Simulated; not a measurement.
# Na3P: a trial structure relaxed, part 2 of 2

The task: take a trial cell of Na3P to zero force and stress.

DFT PBE, scalar-relativistic, plane waves, PAW. Earlier steps stand in the parts before.

## 4. Full relaxation

The end of the coarse run is made exact in the group found at a tolerance of 0.06 Å and reduced to its primitive cell.

Contents of input.yaml:

```yaml
crystal:
  lattice:
    - [0.0, 3.487077436, 3.487077436]
    - [3.487077436, 0.0, 3.487077436]
    - [3.487077436, 3.487077436, 0.0]
  atoms:
    - { symbol: Na, position: [0.25, 0.25, 0.25] }
    - { symbol: Na, position: [0.75, 0.75, 0.75] }
    - { symbol: Na, position: [0.5, 0.5, 0.5] }
    - { symbol: P, position: [0.0, 0.0, 0.0] }
basis:
  ecutwfc: 420
kpoints:
  mp_grid: { grid: [10, 10, 10] }
hamiltonian:
  xc: pbe
scf:
  occupations: { method: gaussian, width: 0.02 }
output:
  forces: true
  stress: true
  eigenvalues: true
  write_density: true
  write_potential: true
  elf: true
  volumetric_format: npy
relax:
  adjacent_minimum: "off"
  f_tol: 0.01
  max_steps: 80
  cell: { stress_tol: 0.05 }
```

Started as:

```
$ dft run input.yaml --threads 1 --pin off --max-ram 2048MiB --backend cpu --events-out ev --progress --plain --runs-dir out
```

Log:

```text
Warning: RAYON_NUM_THREADS=1 ignored (pool sized by the plan → 1); use --threads N
Engine: dft, x86_64-unknown-linux-gnu
Pseudopotentials: kind: paw
Pseudopotential: Na, paw, valence charge 9, recommended cutoff 420 eV (normal), Na.paw
Pseudopotential: P, paw, valence charge 5, recommended cutoff 420 eV (normal), P.paw
Functional definition: PBE
  parameter kappa = 0.804
  parameter beta = 0.06672455060314922
  exchange = pbe_x(kappa = kappa, mu = beta*pi^2/3)
  correlation = pbe_c(beta = beta)
Crystal: 4 atoms, lattice volume = 84.804 Å³
Basis set: ecut = 420 eV, 1639 PW (Γ), exchange–correlation on 72×72×72 points (8 copies of the dense FFT grid, shifted against one another)
Bands: 20, of which v1, the nominal top of the filled ones, is band 16 counted from 1 (15 counted from 0)
Symmetry: 48 space group operations
Space group: Fm-3m (ITA 225), of the structure as read, at distance tolerance 4.4e-5 Å
k-points: 47 of 1000
Non-local potential: Na, projectors of the file, l = 0: 3, l = 1: 2, l = 2: 1
Non-local potential: P, projectors of the file, l = 0: 2, l = 1: 2, l = 2: 2
PAW form: soft (Blöchl's): semilocal exchange-correlation on the pseudo side does not see the compensation charge
PAW one-centre angular grid: Na, 110 points (default); XC on 64 Gauss nodes
PAW one-centre angular grid: P, 110 points (default); XC on 64 Gauss nodes
Initial density: superposition of atomic densities (neutral atoms: chi_scale 0, normalization atom), corrected by the library's trained network
Initial wavefunctions: pseudopotential atomic-orbital guess
Functional: x = pbe(κ = 0.804, μ = 0.2195149727645171), c = pbe(β = 0.06672455060314922)
SCF iter   1: F=—  HF=-5216.128694 eV  |F-HF|=—  |Δ(HF+E_count)|=         —  Δρ=1.03e-3  dr2=2.72e-3  ethr=1.77e-3  ⟨swp⟩=6.3  Hψ=4338  notcnv=0
preconditioner: auto → none  [insulator: Δε(μ)=0.608 eV  Ē_g=6.981 eV  σ=0.020 eV  W_gap=1.00  n_scr=14 (ndim 8)  ℏωp=11.4 eV  f_vac=0.000  D(μ)=0.00/eV (n_scr^D=0)  ε∞_Penn≈3.7]
SCF iter   2: F=—  HF=-5216.127861 eV  |F-HF|=—  |Δ(HF+E_count)|=   8.33e-4  Δρ=1.03e-3  dr2=2.23e-3  ethr=8.51e-6  ⟨swp⟩=3.1  Hψ=2023  notcnv=0
SCF iter   3: F=—  HF=-5216.127338 eV  |F-HF|=—  |Δ(HF+E_count)|=   5.22e-4  Δρ=3.79e-4  dr2=2.16e-4  ethr=6.96e-6  ⟨swp⟩=2.0  Hψ=1139  notcnv=0
SCF iter   4: F=—  HF=-5216.127359 eV  |F-HF|=—  |Δ(HF+E_count)|=   2.07e-5  Δρ=1.95e-4  dr2=8.52e-5  ethr=6.75e-7  ⟨swp⟩=2.0  Hψ=1132  notcnv=0
SCF iter   5: F=—  HF=-5216.127309 eV  |F-HF|=—  |Δ(HF+E_count)|=   4.97e-5  Δρ=7.33e-5  dr2=1.37e-5  ethr=2.66e-7  ⟨swp⟩=2.0  Hψ=1069  notcnv=0
SCF iter   6: F=—  HF=-5216.127306 eV  |F-HF|=—  |Δ(HF+E_count)|=   3.55e-6  Δρ=2.75e-5  dr2=1.89e-6  ethr=4.28e-8  ⟨swp⟩=2.0  Hψ=1082  notcnv=0
SCF iter   7: F=-5216.127305 eV  HF=-5216.127305 eV  |F-HF|=4.66e-8  |Δ(HF+E_count)|=   5.55e-7  Δρ=5.00e-6  dr2=5.89e-8  ethr=3.13e-10  ⟨swp⟩=9.8  Hψ=7166  notcnv=0
SCF 1 converged in 7 iterations: F = -5216.127305 eV  dr2 = 5.89e-8
relax step   1: F+E_penalty+E_count = -5216.12730491 eV  Δ(F+E_penalty+E_count) = +0.000e0 eV  max|allowed force component| = 8.674e-18 eV/Å  Δτ_max = 0.0000 Å  P = +0.215 GPa  Ω = 84.804 Å³  (7 SCF iters, dr2 threshold 1.00e-7 eV, accepted)
Crystal: 4 atoms, lattice volume = 85.237 Å³
Basis set: ecut = 420 eV, 1687 PW (Γ), exchange–correlation on 72×72×72 points (8 copies of the dense FFT grid, shifted against one another)
Initial density: handed on by an earlier stage of this run
Initial wavefunctions: those handed on with the density
iter 1 solved again at ethr=8.21e-8 eV; its pass at ethr=3.10e-3 eV (dr2=2.63e-5 eV) is discarded
SCF iter   1: F=—  HF=-5216.127710 eV  |F-HF|=—  |Δ(HF+E_count)|=         —  Δρ=9.87e-5  dr2=2.33e-5  ethr=8.21e-8  ⟨swp⟩=2.3  Hψ=5073  notcnv=0
preconditioner: auto → none  [insulator: Δε(μ)=0.568 eV  Ē_g=6.948 eV  σ=0.020 eV  W_gap=1.00  n_scr=14 (ndim 8)  ℏωp=11.4 eV  f_vac=0.000  D(μ)=0.00/eV (n_scr^D=0)  ε∞_Penn≈3.7]
SCF iter   2: F=—  HF=-5216.127681 eV  |F-HF|=—  |Δ(HF+E_count)|=   2.88e-5  Δρ=5.86e-5  dr2=3.93e-6  ethr=7.29e-8  ⟨swp⟩=2.0  Hψ=1135  notcnv=0
SCF iter   3: F=—  HF=-5216.127680 eV  |F-HF|=—  |Δ(HF+E_count)|=   6.35e-7  Δρ=2.35e-5  dr2=4.86e-7  ethr=1.23e-8  ⟨swp⟩=2.0  Hψ=1140  notcnv=0
SCF iter   4: F=-5216.127680 eV  HF=-5216.127680 eV  |F-HF|=3.99e-9  |Δ(HF+E_count)|=   1.83e-7  Δρ=4.62e-6  dr2=1.36e-8  ethr=3.62e-10  ⟨swp⟩=9.6  Hψ=5700  notcnv=0
SCF 2 converged in 4 iterations: F = -5216.127680 eV  dr2 = 1.36e-8
  Residual-converged pass: ⟨swp⟩=1.0  Hψ=1128  notcnv=0  max |occ|·‖R‖ = 7.0e-9 eV (tolerance 1.0e-8 eV)  dr2=1.36e-8  dr2_onsite=2.06e-9  max |Δocc| = 7.4e-98
relax step   2: F+E_penalty+E_count = -5216.12768048 eV  Δ(F+E_penalty+E_count) = -3.756e-4 eV  max|allowed force component| = 3.065e-17 eV/Å  Δτ_max = 0.0000 Å  P = +0.076 GPa  Ω = 85.237 Å³  energy of the carried Pulay correction = -1.690e-5 eV  (4 SCF iters, dr2 threshold 1.16e-7 eV, accepted)
Crystal: 4 atoms, lattice volume = 85.473 Å³
iter 1 solved again at ethr=2.64e-8 eV; its pass at ethr=3.10e-3 eV (dr2=8.45e-6 eV) is discarded
SCF iter   1: F=—  HF=-5216.127753 eV  |F-HF|=—  |Δ(HF+E_count)|=         —  Δρ=5.70e-5  dr2=7.51e-6  ethr=2.64e-8  ⟨swp⟩=2.1  Hψ=5065  notcnv=0
preconditioner: auto → none  [insulator: Δε(μ)=0.558 eV  Ē_g=6.937 eV  σ=0.020 eV  W_gap=1.00  n_scr=14 (ndim 8)  ℏωp=11.4 eV  f_vac=0.000  D(μ)=0.00/eV (n_scr^D=0)  ε∞_Penn≈3.7]
SCF iter   2: F=—  HF=-5216.127728 eV  |F-HF|=—  |Δ(HF+E_count)|=   2.57e-5  Δρ=3.39e-5  dr2=1.26e-6  ethr=2.35e-8  ⟨swp⟩=2.0  Hψ=1128  notcnv=0
SCF iter   3: F=—  HF=-5216.127728 eV  |F-HF|=—  |Δ(HF+E_count)|=   1.73e-7  Δρ=1.39e-5  dr2=1.73e-7  ethr=3.95e-9  ⟨swp⟩=2.0  Hψ=1125  notcnv=0
SCF iter   4: F=-5216.127728 eV  HF=-5216.127728 eV  |F-HF|=2.08e-9  |Δ(HF+E_count)|=   6.88e-8  Δρ=3.14e-6  dr2=6.41e-9  ethr=4.47e-11  ⟨swp⟩=8.6  Hψ=6766  notcnv=0
SCF 3 converged in 4 iterations: F = -5216.127728 eV  dr2 = 6.41e-9
  Residual-converged pass: ⟨swp⟩=1.2  Hψ=1142  notcnv=0  max |occ|·‖R‖ = 7.0e-9 eV (tolerance 1.0e-8 eV)  dr2=6.41e-9  dr2_onsite=9.49e-10  max |Δocc| = 1.3e-95
relax step   3: F+E_penalty+E_count = -5216.12772763 eV  Δ(F+E_penalty+E_count) = -4.715e-5 eV  max|allowed force component| = 1.272e-17 eV/Å  Δτ_max = 0.0000 Å  P = +0.001 GPa  Ω = 85.473 Å³  energy of the carried Pulay correction = -2.609e-5 eV  (4 SCF iters, dr2 threshold 1.43e-8 eV, accepted)
Initial wavefunctions: pseudopotential atomic-orbital guess (no wavefunctions were taken with the density)
iter 1 solved again at ethr=2.47e-6 eV; its pass at ethr=3.10e-3 eV (dr2=7.90e-4 eV) is discarded
SCF iter   1: F=—  HF=-5216.126918 eV  |F-HF|=—  |Δ(HF+E_count)|=         —  Δρ=2.44e-4  dr2=1.10e-6  ethr=2.47e-6  ⟨swp⟩=3.0  Hψ=6648  notcnv=0
eigensolver tolerance schedule: the retry pair's looser diagonalisation over-reported the residual by 714.47 of it (diagonalisation noise at 1.32 of the residual, at the tolerance the schedule requests for it); recorded, not acted on — ethr = c·dr2/N_el stays at c = 1.0e-1
preconditioner: auto → none  [insulator: Δε(μ)=0.559 eV  Ē_g=6.938 eV  σ=0.020 eV  W_gap=1.00  n_scr=14 (ndim 8)  ℏωp=11.4 eV  f_vac=0.000  D(μ)=0.00/eV (n_scr^D=0)  ε∞_Penn≈3.7]
SCF iter   2: F=—  HF=-5216.127538 eV  |F-HF|=—  |Δ(HF+E_count)|=   6.20e-4  Δρ=1.22e-4  dr2=3.57e-7  ethr=3.45e-9  ⟨swp⟩=2.6  Hψ=1466  notcnv=0
SCF iter   3: F=—  HF=-5216.127743 eV  |F-HF|=—  |Δ(HF+E_count)|=   2.05e-4  Δρ=2.73e-5  dr2=2.99e-7  ethr=1.11e-9  ⟨swp⟩=3.3  Hψ=1690  notcnv=0
SCF iter   4: F=—  HF=-5216.127752 eV  |F-HF|=—  |Δ(HF+E_count)|=   8.63e-6  Δρ=2.65e-6  dr2=1.49e-8  ethr=9.34e-10  ⟨swp⟩=2.0  Hψ=1117  notcnv=0
SCF iter   5: F=—  HF=-5216.127752 eV  |F-HF|=—  |Δ(HF+E_count)|=  9.73e-11  Δρ=3.05e-7  dr2=5.28e-11  ethr=4.65e-11  ⟨swp⟩=2.0  Hψ=1128  notcnv=0
SCF iter   6: F=-5216.127752 eV  HF=-5216.127752 eV  |F-HF|=1.46e-11  |Δ(HF+E_count)|=  2.71e-10  Δρ=1.04e-7  dr2=2.31e-11  ethr=1.00e-12  ⟨swp⟩=6.9  Hψ=4389  notcnv=0
SCF 4 converged in 6 iterations: F = -5216.127752 eV  dr2 = 2.31e-11
relax step   4: F+E_penalty+E_count = -5216.12775177 eV  Δ(F+E_penalty+E_count) = -2.414e-5 eV  max|allowed force component| = 2.082e-17 eV/Å  Δτ_max = 0.0000 Å  P = +0.001 GPa  Ω = 85.473 Å³  stress off target by 9.75e-4 GPa  SCF on the basis re-selected at this cell (its energy is not comparable with the rows above)  (6 SCF iters)
basis re-selected at this cell: Δ(F+E_penalty+E_count) = -2.414e-5 eV, ΔP = +0.000 GPa vs the last step (what re-selecting the basis moved, of the pressure what is left beyond the Pulay correction that the steps carried, after the strain that the cell walked since its last selection, with what the two solves' SCF thresholds leave and, on support functions, any second-order correction that the steps lacked; it is no measure of the basis error at this ecutwfc). This SCF's stress stands 9.75e-4 GPa from its target on what of the cell is left free (relax.cell.stress_tol is 5.00e-2 GPa) and its largest allowed force component is 2.08e-17 eV/Å (relax.f_tol is 1.00e-2 eV/Å): within both
SCF converged after 6 iterations
Free energy (F): -5216.127752 eV
Harris-Foulkes:  -5216.127752 eV  (|F-HF|=1.46e-11)
Internal energy: -5216.127752 eV  (E = F + TS)
E sigma→0 (E₀):  -5216.127752 eV
Fermi energy:    4.227187 eV
--- Per-component energies (eV) ---
  E_band       = -638.552446
  E_kinetic    = 431.235986
  E_local      = -3939.585606  (includes V_loc(G=0)·N_el)
  E_nonlocal   = 379.299218
  E_hartree    = 1414.229100
  E_xc         = -178.678236
  E_vxc        = -211.400242  (∫ρ·V_xc dr)
  E_paw        = -1358.525203  (= ΣΔE_a)
  E_vpaw       = -126.559845  (= ΣTr[D̂ρ^β])
  E_aug_tail   = -0.000079  (compensation charges beyond the density's cutoff)
  E_ewald      = -1964.102931
  E_smearing   = -0.000000  (= −TS)
  E_closure    = 0.000000  (closes the sum)
  Σ components = -5216.127752   (vs F -5216.127752, Δ=0.00e0)
--- Forces (eV/Å), atoms counted from 1 ---
  atom   1  Na     0.00000000     0.00000000    -0.00000000
  atom   2  Na    -0.00000000    -0.00000000     0.00000000
  atom   3  Na     0.00000000     0.00000000    -0.00000000
  atom   4  P     -0.00000000     0.00000000     0.00000000
  max |Σ_I F_I| component: 2.78e-17 eV/Å
--- Stress (GPa, compression-positive) ---
        0.000975      -0.000000      -0.000000
       -0.000000       0.000975      -0.000000
       -0.000000      -0.000000       0.000975
  P = ⅓ Tr σ = 0.0010 GPa (0.010 kbar)
--- Band table (eV; the first three rows and the last of 47) ---
  k-point 0: bands = ["-48.7705", "-47.6696", "-47.6648", "-20.6935", "-20.6935", "-20.6935", "-19.6115", "-19.6115", "-19.6115", "-19.5784", "-19.5784", "-19.5784", "-4.5387", "3.9476", "3.9476", "3.9476", "4.5060", "8.7593", "8.7593", "8.7593"]
  k-point 1: bands = ["-48.7705", "-47.6695", "-47.6649", "-20.6937", "-20.6937", "-20.6937", "-19.6107", "-19.6107", "-19.6105", "-19.5798", "-19.5792", "-19.5792", "-4.5039", "3.3548", "3.9226", "3.9226", "5.0944", "8.6785", "8.8398", "8.8398"]
  k-point 2: bands = ["-48.7705", "-47.6692", "-47.6653", "-20.6941", "-20.6940", "-20.6940", "-19.6083", "-19.6083", "-19.6079", "-19.5837", "-19.5814", "-19.5814", "-4.4094", "2.6277", "3.8609", "3.8609", "5.7545", "8.5876", "8.7854", "8.7854"]
  k-point 46: bands = ["-48.7703", "-47.6675", "-47.6670", "-20.6967", "-20.6953", "-20.6941", "-19.6204", "-19.6152", "-19.5999", "-19.5890", "-19.5755", "-19.5744", "-4.0169", "2.2127", "2.6012", "2.8443", "6.4444", "8.3676", "8.5127", "9.3772"]
--- Relaxed structure (3 steps of the walk, 3 accepted, 1 SCFs on fresh bases) ---
  F+E_penalty+E_count = -5216.12775177 eV   max|allowed force component| = 2.082e-17 eV/Å   (the final SCF, on the basis selected at the relaxed cell)
  cell:  # Å, volume = 85.4728 Å³
    - [-6.1148818350341584e-34, 3.496224181676865, 3.496224181676865]
    - [3.496224181676865, -4.395007175834989e-34, 3.496224181676865]
    - [3.496224181676865, 3.496224181676865, 4.1398031786307586e-34]
  atoms:
    - { symbol: Na, position: [0.25, 0.25, 0.25] }
    - { symbol: Na, position: [0.75, 0.75, 0.75] }
    - { symbol: Na, position: [0.5, 0.5, 0.5] }
    - { symbol: P, position: [-5.429559860581287e-35, 6.637726822935799e-35, 1.952484108805059e-35] }
```

Run time: 13 s. Hardware: 1 thread of Intel Xeon Platinum 8488C (Sapphire Rapids), shared host; peak memory 0.52 GiB.

The steps of the relaxation:

| step | energy from step 1 (eV/cell) | largest force component (eV/Å) | pressure (GPa) | volume (Å³) |
| --- | --- | --- | --- | --- |
| 1 | 0.0000 | 0.0000 | 0.22 | 84.80 |
| 2 | -0.0004 | 0.0000 | 0.08 | 85.24 |
| 3 | -0.0004 | 0.0000 | 0.00 | 85.47 |
| 4 | -0.0004 | 0.0000 | 0.00 | 85.47 |

Step 1 is the start. Step 4 repeats the geometry before it on a plane-wave basis chosen anew for that cell, so its energy need not be comparable with the rows above.

Lengths and angles in the start's conventional setting:

|  | before | after | change |
| --- | --- | --- | --- |
| a (Å) | 6.974 | 6.992 | +0.3 % |
| b (Å) | 6.974 | 6.992 | +0.3 % |
| c (Å) | 6.974 | 6.992 | +0.3 % |
| volume (Å³/atom) | 21.20 | 21.37 | +0.8 % |
| shortest distance (Å) | 3.020 | 3.028 | +0.3 % |
| space group (0.01 Å) | Fm-3m | Fm-3m | same |

Forces and stress were held to the start's 48 operations: a distortion of lower symmetry was not tested.

Axes a, b and c in the maps are those of this run's conventional cell (a, b, c = 6.992, 6.992, 6.992 Å).

Density in a lattice plane of the grid's cell (edges 6.99 and 6.99 Å, at 0.000 of the third edge), which holds Na and P.

Ten even steps from ' ' (0.03 e/Å³) to '@' (19.42 e/Å³):
```
                      --++--                    
                                                
                                                
                                                
                                                
                                                
                                                
                                                
++--                                          --
@@**..                                      ..**
++--                                          --
                                                
                                                
                                                
                                                
                                                
                                                
                                                
                      --++--                    
                    ..**@@**..                  
```
Columns run along the first of these edges and rows up along the second, over one cell in 24 and 20 even steps from the bottom left corner. Atoms in the plane (fractional): Na at (0.00, 0.50), Na at (0.50, 1.00), P at (0.00, 0.00), P at (0.50, 0.50).

ELF in the same plane.

Ten even steps from ' ' (0.02) to '@' (0.84):
```
  --%%@@@@%%**::  ..****++****..  ::**%%@@@@%%--
%%@@@@@@@@##++::    ..==++==..    ::++##@@@@@@@@
@@@@@@@@##++--..                  ..--++##@@@@@@
@@@@%%##++--..........................--++##%%@@
##****==::......::==****##****==::......::==****
..............--++##%%@@@@@@%%##++--............
          ..--++##@@@@@@@@@@@@@@##++--..        
++==..    ::++##@@@@@@@@%%@@@@@@@@##++::    ..==
++****..  ::**%%@@@@%%--  --%%@@@@%%**::  ..****
..==##::  ::##%%@@@@**      **@@@@%%##::  ::##==
++****..  ::**%%@@@@%%--  --%%@@@@%%**::  ..****
++==..    ::++##@@@@@@@@%%@@@@@@@@##++::    ..==
          ..--++##@@@@@@@@@@@@@@##++--..        
..............--++##%%@@@@@@%%##++--............
##****==::......::==****##****==::......::==****
@@@@%%##++--..........................--++##%%@@
@@@@@@@@##++--..                  ..--++##@@@@@@
%%@@@@@@@@##++::    ..==++==..    ::++##@@@@@@@@
  --%%@@@@%%**::  ..****++****..  ::**%%@@@@%%--
    **@@@@%%##::  ::##==..==##::  ::##%%@@@@**  
```
Columns run along the first of these edges and rows up along the second, over one cell in 24 and 20 even steps from the bottom left corner. Atoms in the plane (fractional): Na at (0.00, 0.50), Na at (0.50, 1.00), P at (0.00, 0.00), P at (0.50, 0.50).

Both are smooth fields of the valence electrons: close to the nuclei they are not physical.

Outside the cores ELF peaks at 0.85 in the shell around P, 1.0 Å from P.

## 5. Variant: pseudopotentials.kind nc, lower_state_search standard, f_tol 0.001, max_displacement 0.5, ecutwfc left out

Contents of input.yaml:

```yaml
crystal:
  lattice:
    - [0.0, 3.487077436, 3.487077436]
    - [3.487077436, 0.0, 3.487077436]
    - [3.487077436, 3.487077436, 0.0]
  atoms:
    - { symbol: Na, position: [0.25, 0.25, 0.25] }
    - { symbol: Na, position: [0.75, 0.75, 0.75] }
    - { symbol: Na, position: [0.5, 0.5, 0.5] }
    - { symbol: P, position: [0.0, 0.0, 0.0] }
kpoints:
  mp_grid: { grid: [10, 10, 10] }
hamiltonian:
  xc: pbe
  pseudopotentials: { kind: nc }
scf:
  occupations: { method: gaussian, width: 0.02 }
  lower_state_search: standard
output:
  forces: true
  eigenvalues: true
  stress: true
relax:
  adjacent_minimum: "off"
  f_tol: 0.001
  max_steps: 80
  cell: { stress_tol: 0.05 }
  max_displacement: 0.5
```

Started as:

```
$ dft run input.yaml --threads 1 --pin off --max-ram 2048MiB --backend cpu --events-out ev --progress --plain --runs-dir out
```

Log, cut to the lines that bear on the results:

```text
Warning: RAYON_NUM_THREADS=1 ignored (pool sized by the plan → 1); use --threads N
[...]
Pseudopotentials: kind: nc
Pseudopotential: Na, nc, valence charge 9, recommended cutoff 1197.300995 eV (normal), Na.nc.paw
Pseudopotential: P, nc, valence charge 5, recommended cutoff 598.650497 eV (normal), P.nc.paw
[... 1 set-up line as earlier in the session ...]
[...]
Crystal: 4 atoms, lattice volume = 84.804 Å³
Basis set: ecut = 1197.300995 eV, 7943 PW (Γ), exchange–correlation on 120×120×120 points (8 copies of the dense FFT grid, shifted against one another)
Bands: 20, of which v1, the nominal top of the filled ones, is band 16 counted from 1 (15 counted from 0)
[... 2 set-up lines as earlier in the session ...]
k-points: 47 of 1000
[...]
  k-point 0: bands = ["-48.8655", "-47.7634", "-47.7586", "-20.7999", "-20.7999", "-20.7999", "-19.7241", "-19.7241", "-19.7241", "-19.6912", "-19.6912", "-19.6912", "-4.6249", "3.8614", "3.8614", "3.8614", "4.4146", "8.6754", "8.6754", "8.6754"]
[...]
--- Relaxed structure (3 steps of the walk, 3 accepted, 1 SCFs on fresh bases) ---
  F+E_penalty+E_count = -3921.46605791 eV   max|allowed force component| = 1.012e-16 eV/Å   (the final SCF, on the basis selected at the relaxed cell)
  cell:  # Å, volume = 85.5209 Å³
    - [3.5694971951148932e-34, 3.4968803579468446, 3.4968803579468446]
    - [3.4968803579468446, 1.4012273090462867e-34, 3.4968803579468446]
    - [3.4968803579468446, 3.4968803579468446, 1.403964081134269e-34]
  atoms:
    - { symbol: Na, position: [0.24999999999999997, 0.24999999999999997, 0.24999999999999997] }
    - { symbol: Na, position: [0.7499999999999999, 0.7499999999999999, 0.7499999999999999] }
    - { symbol: Na, position: [0.49999999999999994, 0.49999999999999994, 0.49999999999999994] }
    - { symbol: P, position: [-2.0855263040643345e-36, -4.2645417183108643e-35, -6.256578912193004e-36] }
```

Run time: 43 s. Hardware: 1 thread of Intel Xeon Platinum 8488C (Sapphire Rapids), shared host; peak memory 0.72 GiB.

| run | ending | energy change | pressure (GPa) | gap (eV) | force (eV/Å) | cycles | time |
| --- | --- | --- | --- | --- | --- | --- | --- |
| step 4 | converged | - | 0.0 | 0.56 | 0.00 | - | 13 s |
| variant | converged | not comparable | 0.0 | 0.55 | 0.00 | - | 43 s |

Total energies don't compare across a change of potentials.

## 6. Outcome

What follows sums up all 2 parts. Changes of volume or cell count from the first structure of part 1.

| quantity | value |
| --- | --- |
| symmetry at the end (tolerance 0.02 Å) | space group Fm-3m (No. 225) |
| conventional cell | a = 6.992 Å, b = 6.992 Å, c = 6.992 Å, α = 90.00°, β = 90.00°, γ = 90.00° |
| volume | 21.37 Å³/atom |
| energy over the elements, black P | -0.30 eV/atom |
| gap on the mesh | 0.56 eV |

In words: The space group Fm-3m (No. 225) is kept, and the volume per atom grows by 18.3 % from the first guess. A negative formation energy is needed for stability but isn't enough; other structures and compounds were not set against it here. No finished test with a distortion of lower symmetry is shown, so the end may be a saddle point.
